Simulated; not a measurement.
**CaF2: a tetragonal deformation path**

An exercise on one series of results from a longer session: the logs are not shown, and one member is left open.

Method: DFT r2SCAN, scalar-relativistic, plane waves, PAW.

## The starting structure

It takes space group P4/mmm (No. 123, tetragonal). The conventional cell has a = 3.750 Å, b = 3.750 Å, c = 3.023 Å, α = 90.00°, β = 90.00°, γ = 90.00°. Around Ca (site symmetry 4/mmm) lie 8 F at 2.41 Å. F (site symmetry mmm) has 4 Ca at 2.41 Å as nearest neighbours.

Coordinates:

```
CELL_PARAMETERS angstrom
3.74957 0.00000 0.00000
0.00000 3.74957 0.00000
0.00000 0.00000 3.02289
ATOMIC_POSITIONS crystal
Ca 0.00000 0.00000 0.50000
F 0.00000 0.50000 0.00000
F 0.50000 0.00000 0.00000
```

It goes back to an entry of the Materials Project, which need not be the stable form.

The cell is taken as given, not relaxed at this level.

## The reference cell

Reference values: F = -3447.3520 eV; pressure -3.34 GPa; largest force 0.000 eV/Å; gap on the mesh 5.81 eV. It was computed beforehand with the settings of the runs below.

Set-up of the first run:

At fixed volume and fractional coordinates, lengths along (0.000, 0.000, 1.000) are scaled against those across it; ρ is that ratio over its starting value.

input.yaml

```yaml
crystal:
  lattice:
    - [3.9583012, 0.0, 0.0]
    - [0.0, 3.9583012, 0.0]
    - [0.0, 0.0, 2.7124945175]
  atoms:
    - { symbol: Ca, position: [0.0, 0.0, 0.5] }
    - { symbol: F, position: [0.0, 0.5, 0.0] }
    - { symbol: F, position: [0.5, 0.0, 0.0] }
basis:
  ecutwfc: 500
kpoints:
  mp_grid: { grid: [8, 8, 8] }
hamiltonian:
  xc: r2scan
scf:
  occupations: { method: gaussian, width: 0.05 }
output:
  forces: true
  stress: true
  eigenvalues: true
```

On the command line:

```bash
$ dft run input.yaml --threads 1 --pin off --max-ram 2560MiB --backend cpu --events-out ev --progress --plain --runs-dir out
```

Among the steps run: ρ = 0.850; ρ = 1.200; ρ = 0.920; At ρ = 1.100; Point ρ = 0.960; ρ = 1.050; Point ρ = 0.800; Point ρ = 1.300.

One table of the session follows, with a row left open; its other results are not shown here.

It belongs to the step «The scan collected». Collected from the runs (energy zero: the undisturbed cell):

```
    ρ  ΔE (meV/atom)  pressure (GPa)  gap on the mesh (eV)
0.800          279.5            -1.8                  5.05
0.850          145.8            -2.4                  5.43
0.920           37.3            -2.9                  5.78
0.960              ?               ?                     ?
1.000            0.0            -3.3                  5.81
1.050           14.8            -3.6                  5.58
1.100           55.1            -3.7                  5.22
1.200          202.2            -3.9                  4.26
1.300          426.7            -3.8                  3.15
```

**Question.** Estimate the row for ρ = 0.960.

Worked estimate for «ΔE (meV/atom)». A straight line through the neighbours (0.920, 37.3) and (1.000, 0.0) gives 37.3 + (0.0 − 37.3) × (0.960 − 0.920) / (1.000 − 0.920) = 18.7; a parabola fitted to 4 rows on both sides gives 7.8.

As computed: ΔE (meV/atom): 8.5; pressure (GPa): -3.1; gap on the mesh (eV): 5.85. In «ΔE (meV/atom)» the line misses by +10.2 and the parabola by -0.7.

Run times: 9 of the runs behind this (r2SCAN single point; inputs of 3 atoms) took 5.5 to 8.2 s of wall time each (median 6 s), on one thread of Arm Neoverse V2. The hosts were shared, so the times are rough. The program was a development build.
